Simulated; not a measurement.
# From the elastic tensor of YPt3 at 2 GPa (stress–strain coefficients) to moduli and sound speeds

Level of theory: DFT PBEsol, scalar-relativistic, plane waves, PAW. Settings: 420 eV plane-wave cutoff, Γ-centred 10×10×10 mesh, Fermi-Dirac smearing of 0.15 eV. No spin polarisation.

The structure is cubic, space group Pm-3m (No. 221). The conventional cell has a = 4.051 Å, b = 4.051 Å, c = 4.051 Å, α = 90.00°, β = 90.00°, γ = 90.00°. Y (site symmetry m-3m) is surrounded by 12 Pt at 2.86 Å. Around Pt (site symmetry 4/mmm) lie 4 Y at 2.86 Å and 8 Pt at 2.86 Å.

In a metal, frequencies and elastic constants depend on the k mesh and the smearing, soft modes and shear constants most. Spin–orbit coupling is left out, which can shift energies with elements as heavy as these.

Relaxed-ion constants (GPa, on the Cartesian axes of the calculation):
C11 = 296.9, C12 = 159.4, C13 = 159.4, C22 = 296.9, C23 = 159.4, C33 = 296.9, C44 = 111.2, C55 = 111.2, C66 = 111.2 GPa; the others vanish.

Density 16.843 g/cm³; 4 atoms in 66.46 Å³.

The values that follow are for a polycrystal of randomly turned grains, by Hill's mean where one number stands.

With S = C⁻¹: B_V = (C11+C22+C33+2(C12+C13+C23))/9, G_V = (C11+C22+C33−C12−C13−C23+3(C44+C55+C66))/15, 1/B_R = S11+S22+S33+2(S12+S13+S23), 15/G_R = 4(S11+S22+S33−S12−S13−S23)+3(S44+S55+S66); Hill is their mean. Then v_l = √((B+4G/3)/ρ), v_t = √(G/ρ), v_m = [(2/v_t³+1/v_l³)/3]^(−1/3) and Θ = (ħ/k_B)·v_m·(6π²n/V)^(1/3) for n atoms in the volume V; E = 9BG/(3B+G), ν = (3B−2G)/(2(3B+G)) and A^U = 5G_V/G_R + B_V/B_R − 6.

| Property | Result |
| --- | --- |
| Bulk modulus, Voigt / Reuss / Hill | 205.2 / 205.2 / 205.2 GPa |
| Shear modulus, Voigt / Reuss / Hill | 94.2 / 89.2 / 91.7 GPa |
| Young's modulus | 239 GPa |
| Poisson ratio | 0.305 |
| Pugh ratio B/G | 2.24 |
| Universal anisotropy index | 0.28 |
| Longitudinal and transverse sound speeds | 4409 and 2333 m/s |
| Debye temperature from the mean sound speed | 304 K |

Cost: 1 run of about 1.3 core-minutes, on Arm Neoverse V2 (shared hosts).